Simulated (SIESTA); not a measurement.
Runs of SIESTA 5.4.2 on ZrO2. Symmetry: P2_1/c, No. 14, monoclinic system. Conventional cell: a = 5.149 Å, b = 5.202 Å, c = 5.323 Å, α = 90.00°, β = 99.16°, γ = 90.00°. Zr (site symmetry 1) is surrounded by 7 O at 2.05 to 2.27 Å. O (site symmetry 1) has 3 Zr at 2.05 to 2.16 Å as nearest neighbours. Around O (site symmetry 1) lie 4 Zr at 2.15 to 2.27 Å. 

```tsv
level	potentials or basis	energy shift	gap on the mesh (eV)	pressure (GPa)	largest force (eV/Å)
PBE	PseudoDojo 0.4 standard (PBE files), DZ (energy shift 0.01 Ry)	0.01 Ry	3.38	(a)	0.42
PBE	PseudoDojo 0.4 standard (PBE files), TZP (energy shift 0.01 Ry)	0.01 Ry	3.47	(b)	0.28
PBE	PseudoDojo 0.4 standard (PBE files), DZP (energy shift 0.003 Ry; two zetas on semicore shells)	0.003 Ry	3.48	10.5	0.35
PBE	PseudoDojo 0.4 standard (PBE files), DZP (energy shift 0.01 Ry)	0.01 Ry	3.45	(c)	0.44
PBEsol	PseudoDojo 0.4 standard (PBEsol files), DZP (energy shift 0.003 Ry; two zetas on semicore shells)	0.003 Ry	3.42	3.6	0.33
```

Alike in all rows: task band structure; no spin polarisation; cell as given; k mesh 5 × 5 × 5; smearing fermi-dirac 0.05 eV; grid cutoff 800 Ry.

Estimate the missing entries.

(a) 3.2; (b) 5.5; (c) 7.7.

Caveats: the basis of atomic orbitals isn't converged, which shifts pressures, moduli and gaps; semicore shells carry a single zeta, which can move pressures by several GPa and volumes by a few percent (some runs); the basis has no polarisation orbitals (some runs).

A k mesh can miss the band edges, and the runs leave out spin-orbit coupling on Zr.

Wall time of the runs with 12 atoms in the input: PBE band structure (4 runs), 51 s to 3.2 min each; PBEsol band structure, 3 min. They ran on one thread of Intel Xeon 6975P-C (Granite Rapids). Launch command of the longest: `siesta ZrO2.fdf > ZrO2.out 2>&1`. The times give a sense of scale, and aren't a controlled comparison. The hosts were shared with other jobs, which can slow a run.
